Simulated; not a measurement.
**Response of MgSe to small distortions**

```xyz
4
Lattice="4.2215 0.0000 0.0000 -2.1107 3.6559 0.0000 0.0000 0.0000 6.8167" Properties=species:S:1:pos:R:3 pbc="T T T"
Mg    2.1107    1.2186    3.3969
Mg    0.0000    2.4373    6.8052
Se    2.1107    1.2186    5.9761
Se    0.0000    2.4373    2.5678
```

Atoms are numbered in the order listed.

The cell is the one relaxed in the Materials Project (mp-1018040), not relaxed further here; entries there can be hypothetical.

Computed with DFT, PBE, all-electron PAW with datasets made for the crystal, scalar-relativistic.

Numerical set-up: a Γ-centred 7×7×4 k mesh, Fermi–Dirac smearing of 0.01 eV, cutoff 160 eV (chosen by the program for this cell), no spin polarisation.

The unchanged cell is at 1.13 GPa.

Semilocal functionals give too small gaps.

x, y and z are the Cartesian axes of the cell as listed; fractional coordinates follow a strain, and an engineering shear is twice the off-diagonal strain component.

Vzz stands for the principal value of largest size of the field-gradient tensor, whatever its axis.

With equal xy, yz and zx engineering shear strains of -3 %: energy change +6 meV/atom; stress change (xx, yy, zz, yz, xz, xy) 0.10, 0.07, 0.03, 0.64, 0.64, 1.00 GPa, compression positive; change of the force on Se3 (-0.301, -0.121, -0.019) eV/Å; Vzz in 10²¹ V/m²: Mg1 0.09 → 0.29 (η = 0.50), Mg2 0.09 → -0.39 (η = 0.55), Se3 -0.10 → -1.92 (η = 0.15), Se4 -0.10 → -1.85 (η = 0.12); gap on the k mesh 2.66 → 2.59 eV.

Question: With this change (equal xy, yz and zx engineering shear strains of -1 %), what becomes of the energy and stress and forces and field gradients and gap?

Answer: Energy change under 1 meV/atom; stress change (xx, yy, zz, yz, xz, xy) 0.01, 0.01, 0.00, 0.21, 0.21, 0.33 GPa, compression positive; change of the force on Se3 (-0.095, -0.036, -0.002) eV/Å; Vzz in 10²¹ V/m²: Mg1 0.09 → 0.12 (η = 0.68), Mg2 0.09 → -0.16 (η = 0.41), Se3 -0.10 → -0.63 (η = 0.26), Se4 -0.10 → -0.63 (η = 0.20); gap on the k mesh 2.66 → 2.65 eV.

Question: With this change (equal xy, yz and zx engineering shear strains of +2 %), what becomes of the energy and stress and forces and field gradients and gap?

Answer: Energy change +2 meV/atom; stress change (xx, yy, zz, yz, xz, xy) 0.04, 0.03, 0.01, -0.42, -0.42, -0.66 GPa, compression positive; change of the force on Se3 (0.175, 0.061, -0.008) eV/Å; Vzz in 10²¹ V/m²: Mg1 0.09 → -0.21 (η = 0.31), Mg2 0.09 → -0.27 (η = 0.61), Se3 -0.10 → 1.25 (η = 0.04), Se4 -0.10 → 1.27 (η = 0.05); gap on the k mesh 2.66 → 2.64 eV.

Question: With this change (equal xy, yz and zx engineering shear strains of -2 %), what becomes of the energy and stress and forces and field gradients and gap?

Answer: Energy change +3 meV/atom; stress change (xx, yy, zz, yz, xz, xy) 0.04, 0.03, 0.01, 0.43, 0.43, 0.67 GPa, compression positive; change of the force on Se3 (-0.195, -0.077, -0.009) eV/Å; Vzz in 10²¹ V/m²: Mg1 0.09 → 0.20 (η = 0.60), Mg2 0.09 → -0.27 (η = 0.45), Se3 -0.10 → -1.27 (η = 0.18), Se4 -0.10 → -1.24 (η = 0.14); gap on the k mesh 2.66 → 2.62 eV.

With equal xy, yz and zx engineering shear strains of +1 %: energy change under 1 meV/atom; stress change (xx, yy, zz, yz, xz, xy) 0.01, 0.01, 0.00, -0.21, -0.21, -0.33 GPa, compression positive; change of the force on Se3 (0.090, 0.033, -0.002) eV/Å; Vzz in 10²¹ V/m²: Mg1 0.09 → -0.12 (η = 0.75), Mg2 0.09 → -0.15 (η = 0.53), Se3 -0.10 → 0.63 (η = 0.07), Se4 -0.10 → 0.64 (η = 0.13); gap on the k mesh 2.66 → 2.65 eV.

Question: With this change (equal xy, yz and zx engineering shear strains of +3 %), what becomes of the energy and stress and forces and field gradients and gap?

Answer: Energy change +6 meV/atom; stress change (xx, yy, zz, yz, xz, xy) 0.09, 0.07, 0.03, -0.63, -0.63, -0.98 GPa, compression positive; change of the force on Se3 (0.256, 0.087, -0.019) eV/Å; Vzz in 10²¹ V/m²: Mg1 0.09 → -0.30 (η = 0.15), Mg2 0.09 → -0.38 (η = 0.71), Se3 -0.10 → 1.86 (η = 0.07), Se4 -0.10 → 1.92 (η = 0.02); gap on the k mesh 2.66 → 2.61 eV.

Timing: 7 timed runs behind this (inputs of 4 atoms) needed 24 to 29 s of wall time each (median 26 s), on one thread of Arm Neoverse V1. Launch command of the longest: `dft run input.yaml --threads 1 --pin off --max-ram 6144MiB --backend cpu --events-out ev --progress --plain --runs-dir out`. The hosts were shared, and the program was a development build.
